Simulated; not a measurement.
MgAl2C2 (P-3m1) from a database of computed structures at its r2SCAN geometry, run at 2 levels of theory. Calculated for a static, non-magnetic cell.

The r2SCAN input:
```yaml
crystal:
  lattice:
    - [3.3727360081, 0.0, 0.0]
    - [-1.686368004, 2.9208750632, 0.0]
    - [0.0, 0.0, 5.7841778092]
  atoms:
    - { symbol: Mg, position: [0.0, 0.0, 0.0] }
    - { symbol: Al, position: [0.6666666667, 0.3333333333, 0.3505364214] }
    - { symbol: Al, position: [0.3333333333, 0.6666666667, 0.6494635786] }
    - { symbol: C, position: [0.3333333333, 0.6666666667, 0.2703444154] }
    - { symbol: C, position: [0.6666666667, 0.3333333333, 0.7296555846] }
kpoints:
  mp_grid: { grid: [12, 12, 4] }
  band_path:
    path:
      - [0.0, 0.0, 0.0]
      - [0.5, 0.0, 0.0]
      - [0.3333333333, 0.3333333333, 0.0]
      - [0.0, 0.0, 0.5]
      - [0.5, 0.0, 0.5]
      - [0.3333333333, 0.3333333333, 0.5]
      - [-0.080729, 0.161458, 0.0]
      - [0.0, -0.46875, 0.333333]
      - [0.0, 0.4166666667, -0.25]
    npoints: 1
hamiltonian:
  xc: r2scan
scf:
  occupations: { method: fixed }
  n_extra_bands: 5
output:
  forces: true
  stress: true
  eigenvalues: true
```

Main results, then, where recorded, the levels near the gap in eV from the Fermi energy (columns number the bands from 0), one row a point of the path (Γ, M, K, A, L, H, K–Γ (0.76), (0, -0.469, 1/3), (0, 0.417, -1/4)):
```
Crystal: 5 atoms, lattice volume = 56.982 Å³
Symmetry: 12 space group operations
Space group: P-3m1 (ITA 164)
```
```
Basis set: ecut = 500 eV, 1461 PW (Γ)
Bands: 17, of which v1, the nominal top of the filled ones, is band 12 counted from 1 (11 counted from 0)
k-points: 69 of 576
Free energy (F): -3511.512309 eV
Fermi energy:    8.598468 eV
--- Forces (eV/Å), atoms counted from 1 ---
  atom   1  Mg      0.00000      0.00000      0.00000
  atom   2  Al      0.00000      0.00000      0.00001
  atom   3  Al      0.00000      0.00000    -0.00001
  atom   4  C       0.00000      0.00000      0.00014
  atom   5  C       0.00000      0.00000    -0.00014
--- Stress (GPa, compression-positive) ---
        0.001349       0.000000       0.000000
        0.000000       0.001349       0.000000
        0.000000       0.000000       0.007095
  P = ⅓ Tr σ = 0.0033 GPa (0.033 kbar)
```
```tsv
band_7	band_8	band_9	band_10	band_11	band_12	band_13	band_14
-1.161	-1.161	-0.234	-0.226	-0.226	3.864	5.148	7.267
-5.271	-3.804	-2.699	-2.151	-1.094	2.442	4.917	5.356
-4.915	-4.915	-3.456	-2.703	-2.703	2.928	6.492	6.492
-3.363	-0.981	-0.981	-0.446	-0.446	4.990	6.028	7.157
-6.167	-2.478	-1.998	-1.607	-1.470	2.261	4.113	4.673
-5.660	-5.376	-4.200	-1.170	-1.170	3.991	3.991	4.807
-2.531	-1.814	-1.089	-0.458	0.000	4.557	5.574	6.009
-5.897	-2.746	-2.534	-1.376	-1.358	2.122	4.304	5.161
-5.343	-3.497	-2.527	-1.221	-1.213	2.271	4.335	5.924
```

With r2SCAN the valence top lies at K–Γ (0.76 of the way from K) and the conduction bottom at k = (0, -0.469, 1/3), 2.12 eV higher; the smallest vertical gap, at k = (0, -0.469, 1/3), is 3.48 eV.

Task: In the first input these blocks are replaced (the band path and keys that only write files left aside):
```yaml
crystal:
  # lattice and atoms as above
  host: atoms
kpoints:
  mp_grid: { grid: [6, 6, 4] }
hamiltonian:
  xc:
    exchange: pbe
    correlation: pbe
    exx: { coeff: inverse_dielectric }
```
What comes out?

Result:
```
ε∞ on k-mesh 6×6×4 of a primitive cell: xx 7.6034, yy 7.6034, zz 8.8367; 3/Tr ε∞, of that cell with its empty space = 0.12477399324910093
Basis set: ecut = 420 eV, 1135 PW (Γ)
Bands: 17, of which v1, the nominal top of the filled ones, is band 12 counted from 1 (11 counted from 0)
k-points: 24 of 144
hybrid outer 1: dexx = +1.336e-3 eV, tail = 2.81e-6 eV
hybrid outer 2: dexx = +1.321e-8 eV, tail = 2.62e-9 eV, Δε = 9.59e-4 eV, ΔF = 3.40e-4 eV/Å
Free energy (F): -3501.934757 eV
Fermi energy:    8.237392 eV
--- Forces (eV/Å), atoms counted from 1 ---
  atom   1  Mg      0.00000      0.00000      0.00000
  atom   2  Al      0.00000      0.00000    -0.02665
  atom   3  Al      0.00000      0.00000      0.02665
  atom   4  C       0.00000      0.00000    -0.03372
  atom   5  C       0.00000      0.00000      0.03372
--- Stress (GPa, compression-positive) ---
        1.007109       0.000000       0.000000
        0.000000       1.007109       0.000000
        0.000000       0.000000       0.670054
  P = ⅓ Tr σ = 0.8948 GPa (8.948 kbar)
```
```tsv
band_7	band_8	band_9	band_10	band_11	band_12	band_13	band_14
-1.163	-1.163	-0.222	-0.222	-0.215	4.200	5.477	7.623
-5.381	-3.863	-2.724	-2.200	-1.096	2.775	5.268	5.638
-5.032	-5.032	-3.522	-2.736	-2.736	3.202	6.864	6.864
-3.473	-0.981	-0.981	-0.443	-0.443	5.335	6.321	7.534
-6.322	-2.498	-1.968	-1.611	-1.484	2.627	4.435	4.936
-5.800	-5.507	-4.316	-1.138	-1.138	4.347	4.347	5.181
-2.571	-1.836	-1.093	-0.456	0.030	4.897	5.929	6.308
-6.038	-2.765	-2.555	-1.368	-1.361	2.467	4.613	5.445
-5.457	-3.548	-2.549	-1.220	-1.210	2.613	4.645	6.209
```
DDH-PBE0 gives an indirect gap of 2.44 eV, from K–Γ (0.76 of the way from K) to k = (0, -0.469, 1/3); the least direct gap is 3.82 eV at k = (0, 0.417, -1/4). The mean pressure at these positions is +0.9 GPa, compression counted positive. The stress of a hybrid is loosely converged here.

The hybrids run on coarser meshes, which limits their stresses and small splittings of levels.

Totals of different functionals can't be compared.

Timing: 6 timed runs behind this (inputs of 5 atoms) took 1 to 38 s of wall time each (median 5.2 s), on 4 threads of Intel Xeon Platinum 8488C (Sapphire Rapids). Among them: PBE band structure, 1 s; PBE relaxation, 1.8 s; r2SCAN single point, 1.9 s; r2SCAN relaxation, 8.4 s. Launch command: `dft run input.yaml --threads 4 --pin off --max-ram 5529MiB --backend cpu --events-out ev --progress --plain --runs-dir out`. Each time covers all that its run computed. The machines were shared, and the program was a development build.
